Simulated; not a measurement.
A first try at a calculation of the elastic constants of CaF2, space group Fm-3m, using the program through its Python package.

Input file `POSCAR`:
```text
CaF2
1.0
   0.00000000    2.73100000    2.73100000
   2.73100000    0.00000000    2.73100000
   2.73100000    2.73100000    0.00000000
Ca F
1 2
Direct
   0.00000000    0.00000000    0.00000000
   0.25000000    0.25000000    0.25000000
   0.75000000    0.75000000    0.75000000
```

The script, `elastic.py`:
```python
# -*- coding: utf-8 -*-
"""Stiffness tensor and moduli of CaF2."""

import dft
from ase.io import read
import numpy as np


def main():
    atoms = read("POSCAR", format="vasp")
    cell = dft.Crystal.from_ase(atoms)

    base = cell.calculation().occupations("Fixed").functional("pbe").basis(31 * dft.Ry).kpoints(8, 8, 8)
    outcome = base.elastic(dft.ElasticMode.RELAXED_ION, amplitude=0.2).run()
    elastic = outcome.elastic

    print(np.array2string(np.round(elastic.c_gpa, 1) + 0.0, suppress_small=True))
    print("Voigt stress of the unstrained cell (GPa, tension positive):", np.round(elastic.sigma0_gpa, 3) + 0.0)
    print("smallest eigenvalue of C:", round(elastic.stability.min_eigenvalue_gpa, 1), "GPa; tensor positive definite:", elastic.stability.min_eigenvalue_gpa > 0)
    # averaged moduli need a positive definite tensor
    if elastic.stability.min_eigenvalue_gpa > 0:
        for name, value in elastic.moduli.to_plain().items():
            print(f"{name:14s} {value:9.3f}")
        S = np.linalg.inv(elastic.c_gpa)
        print("Young modulus along x, y, z (GPa):", np.round(1 / np.diag(S)[:3], 1))
        print("linear compressibility along x, y, z (1/TPa):", np.round(1000 * S[:3, :3].sum(axis=1), 2))


if __name__ == "__main__":
    main()
```

Running `python elastic.py` prints:
```text
Traceback (most recent call last):
  File "elastic.py", line 30, in <module>
    main()
    ~~~~^^
  File "elastic.py", line 14, in main
    outcome = base.elastic(dft.ElasticMode.RELAXED_ION, amplitude=0.2).run()
  ...
dft.RefusalError: invalid value for `elastic.amplitude`: must be finite and in (0, 0.1); got 0.2
```
(Library frames cut from the traceback.)

Why does it end like this?

The fault: amplitude far too large. Mended:

`elastic.py`:
```python
# -*- coding: utf-8 -*-
"""Stiffness tensor and moduli of CaF2."""

import dft
from ase.io import read
import numpy as np


def main():
    atoms = read("POSCAR", format="vasp")
    cell = dft.Crystal.from_ase(atoms)

    base = cell.calculation().occupations("Fixed").functional("pbe").basis(31 * dft.Ry).kpoints(8, 8, 8)
    outcome = base.elastic(dft.ElasticMode.RELAXED_ION).run()
    elastic = outcome.elastic

    print(np.array2string(np.round(elastic.c_gpa, 1) + 0.0, suppress_small=True))
    print("Voigt stress of the unstrained cell (GPa, tension positive):", np.round(elastic.sigma0_gpa, 3) + 0.0)
    print("smallest eigenvalue of C:", round(elastic.stability.min_eigenvalue_gpa, 1), "GPa; tensor positive definite:", elastic.stability.min_eigenvalue_gpa > 0)
    # averaged moduli need a positive definite tensor
    if elastic.stability.min_eigenvalue_gpa > 0:
        for name, value in elastic.moduli.to_plain().items():
            print(f"{name:14s} {value:9.3f}")
        S = np.linalg.inv(elastic.c_gpa)
        print("Young modulus along x, y, z (GPa):", np.round(1 / np.diag(S)[:3], 1))
        print("linear compressibility along x, y, z (1/TPa):", np.round(1000 * S[:3, :3].sum(axis=1), 2))


if __name__ == "__main__":
    main()
```

The mended script runs so:

Output of `python elastic.py`:
```text
[[165.8  48.   48.    0.    0.    0. ]
 [ 48.  165.8  48.    0.    0.    0. ]
 [ 48.   48.  165.8   0.    0.    0. ]
 [  0.    0.    0.   31.1   0.    0. ]
 [  0.    0.    0.    0.   31.1   0. ]
 [  0.    0.    0.    0.    0.   31.1]]
Voigt stress of the unstrained cell (GPa, tension positive): [-2.205 -2.205 -2.205  0.     0.     0.   ]
smallest eigenvalue of C: 31.1 GPa; tensor positive definite: True
k_voigt_gpa       87.255
k_reuss_gpa       87.255
k_hill_gpa        87.255
g_voigt_gpa       42.243
g_reuss_gpa       38.373
g_hill_gpa        40.308
youngs_gpa       104.788
poisson            0.300
Young modulus along x, y, z (GPa): [144.2 144.2 144.2]
linear compressibility along x, y, z (1/TPa): [3.82 3.82 3.82]
```

Notes:
- The Fermi level of a run with fixed occupations marks the highest occupied state on its mesh, not mid-gap.
- A positive definite tensor excludes instabilities under uniform strain alone; phonons elsewhere in the zone can still be imaginary.
- The starting cell is as deposited in a crystallographic database; the results hold for this polymorph, which needn't be the stable one.
- The constants belong to the cell that was strained; where it wasn't relaxed first it may be under stress.
- The whole script took 51 s on 1 thread of Arm Neoverse V1 (shared host), peak memory 0.47 GiB.

(A comment or docstring line of the script was reworded after the run, the code is as it ran.)
